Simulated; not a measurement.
Wanted: the native input for a run.

| Property | Result |
| --- | --- |
| Task | relaxation of cell and atoms |
| Functional | RPBE |
| Dispersion | D3(BJ) |
| Potentials or basis | built-in PAW |
| Cutoff | 420 eV (not typed: the program's choice for these potentials) |
| k mesh | 7 × 7 × 4 |
| Occupations | fermi-dirac, width 0.05 eV |
| Spin | collinear spin, ferromagnetic start |
| Starting moments | [7.0, 0.0, 0.0, 0.0, 0.0] μB |

The system is EuCd2Sb2.

```
Eu Sb Cd
1.0
     4.74392    0.00000    0.00000
    -2.37196    4.10836    0.00000
     0.00000    0.00000    7.70452
Eu Sb Cd
1 2 2
Direct
  0.00000 0.00000 0.00000
  0.33333 0.66667 0.24559
  0.66667 0.33333 0.75441
  0.33333 0.66667 0.63470
  0.66667 0.33333 0.36530
```

The cell is a database's computed one.

One way to write it, as run:

input.yaml

```yaml
crystal:
  lattice:
    - [4.7439215846, 0.0, 0.0]
    - [-2.3719607923, 4.1083566058, 0.0]
    - [0.0, 0.0, 7.70451817]
  atoms:
    - { symbol: Eu, position: [0.0, 0.0, 0.0], spin: 7.0 }
    - { symbol: Sb, position: [0.3333333333, 0.6666666667, 0.24558791] }
    - { symbol: Sb, position: [0.6666666667, 0.3333333333, 0.75441209] }
    - { symbol: Cd, position: [0.3333333333, 0.6666666667, 0.63469581] }
    - { symbol: Cd, position: [0.6666666667, 0.3333333333, 0.36530419] }
hamiltonian:
  xc: rpbe
  pseudopotentials: { kind: paw }
  dispersion: d3bj
magnetization:
  spin_polarized: true
kpoints:
  mp_grid: { grid: [7, 7, 4] }
scf:
  occupations: { method: fermi_dirac, width: 0.05 }
output:
  forces: true
  stress: true
  eigenvalues: true
relax:
  f_tol: 0.01
  max_steps: 40
  cell: { stress_tol: 0.05 }
```

Potentials or basis: built-in PAW.

Command:

```bash
$ dft run input.yaml --threads 2 --pin off --max-ram 5632MiB --backend cpu --events-out ev --progress --plain --runs-dir out
```

Results of the run:

* Relaxed volume: 22.36 Å³/atom
* Relaxed cell: a = 4.493 Å, b = 4.493 Å, c = 6.394 Å, α = 90.00°, β = 90.00°, γ = 120.00°
* Space group after relaxing (to 0.05 Å): P-3m1 (No. 164)
* Energy gained by relaxing: 418.4 meV/atom
* Ionic steps: 11
* Pressure after relaxing: 0.0 GPa
* Band gap on the k mesh: none (metal or under the smearing width)
* Net moment: 6.95 μB per cell
* Absolute moment: 7.14 μB per cell
* Site moments: Eu +6.69; Sb -0.02; Cd +0.01 μB

Caveat: the electronic state changed during the relaxation; the volume moved by over 15 %; the plane-wave basis is chosen anew once the cell has moved, so the energies of steps on either side of that aren't comparable; spin-orbit coupling is left out, which moves the levels of the heavy elements; a cell with one magnetic atom can't hold antiferromagnetic order, which such compounds often take; without U or exact exchange the f levels are misplaced, which can shift volumes; pairwise dispersion overbinds metals, which lowers pressure and volume; the PAW data sets come from PBE, with cores solved anew for the run's functional, which leaves a small shift of forces and pressure.

It took 6.4 min on 2 threads of Arm Neoverse N1, on a shared host, peak memory 0.7 GiB.
